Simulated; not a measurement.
All numbers below come from DFT PBE, scalar-relativistic, plane waves, PAW. All cells share a 420 eV cutoff and Γ-centred k meshes spaced at most about 0.3 Å⁻¹ (about 0.25 or finer for metals, 2π included). No spin polarisation in the final relaxations.

These are static total energies at zero pressure. Lower structures may exist.

Question: Order these relaxed structures of Ga3Pt2 by energy, lowest first, with the energy over the lowest of them.
A.

Space group P6/mmm (No. 191). a = 4.696 Å, b = 4.696 Å, c = 5.069 Å, α = 90.00°, β = 90.00°, γ = 120.00°
```tsv
atom	site	symmetry	x	y	z
Ga	1a	6/mmm	0.0000	0.0000	0.0000
Ga	2d	-6m2	0.3333	0.6667	0.5000
Pt	2c	-6m2	0.3333	0.6667	0.0000
```

B.

Space group P4mm (No. 99). a = 3.933 Å, b = 3.933 Å, c = 6.471 Å, α = 90.00°, β = 90.00°, γ = 90.00°
```csv
atom,site,symmetry,x,y,z
Ga,2c,2mm.,0.0000,0.5000,0.9423
Ga,1b,4mm,0.5000,0.5000,0.5603
Pt,1a,4mm,0.0000,0.0000,0.6859
Pt,1b,4mm,0.5000,0.5000,0.1779
```

C.

Space group P4/mmm (No. 123). a = 5.012 Å, b = 5.012 Å, c = 4.875 Å, α = 90.00°, β = 90.00°, γ = 90.00°
```
atom  site  symmetry       x       y       z
  Ga    1c     4/mmm  0.5000  0.5000  0.0000
  Ga    2e      mmm. 0.0000  0.5000  0.5000
  Pt    1d     4/mmm  0.5000  0.5000  0.5000
  Pt    1b     4/mmm  0.0000  0.0000  0.5000
```

D.

Space group P-3m1 (No. 164). a = 4.300 Å, b = 4.300 Å, c = 5.309 Å, α = 90.00°, β = 90.00°, γ = 120.00°
| atom | site | symmetry | x | y | z |
| --- | --- | --- | --- | --- | --- |
| Ga | 1a | -3m. | 0.0000 | 0.0000 | 0.0000 |
| Ga | 2d | 3m. | 0.3333 | 0.6667 | 0.6437 |
| Pt | 2d | 3m. | 0.3333 | 0.6667 | 0.1651 |

Answer: D (0 meV/atom), B (337 meV/atom), A (374 meV/atom), C (409 meV/atom). Forms: D P-3m1; B P4mm; A P6/mmm; C P4/mmm. Counting all near atoms (those within 1.25 times the shortest distance at each site; a plus sign parts nearer from farther groups; a slash parts the counts of unlike sites): D has Ga 11/6+6, Pt 11; B has Ga 1+4/8, Pt 5/4+4; A has Ga 5/6, Pt 8; C has Ga 2/4, Pt 4/6.

Spin–orbit coupling, which can matter for Pt, is left out. The P-3m1 cell at 17.0 Å³/atom was relaxed from a cell as deposited in COD. Cells relaxed within their symmetry can be saddle points. Some candidate types were left out of the draw beforehand, so a known form may be missing.

Timing: 4 of the runs behind this (PBE cell relaxation; inputs of 5 atoms) took 98 s to 4.8 min of wall time each, on one thread of Intel Xeon Platinum 8259CL (Skylake/Cascade Lake). Launch command: `dft run input.yaml --threads 1 --pin off --max-ram 2560MiB --backend cpu --events-out ev --progress --plain --runs-dir out`. The hosts were shared, and the program was a development build.
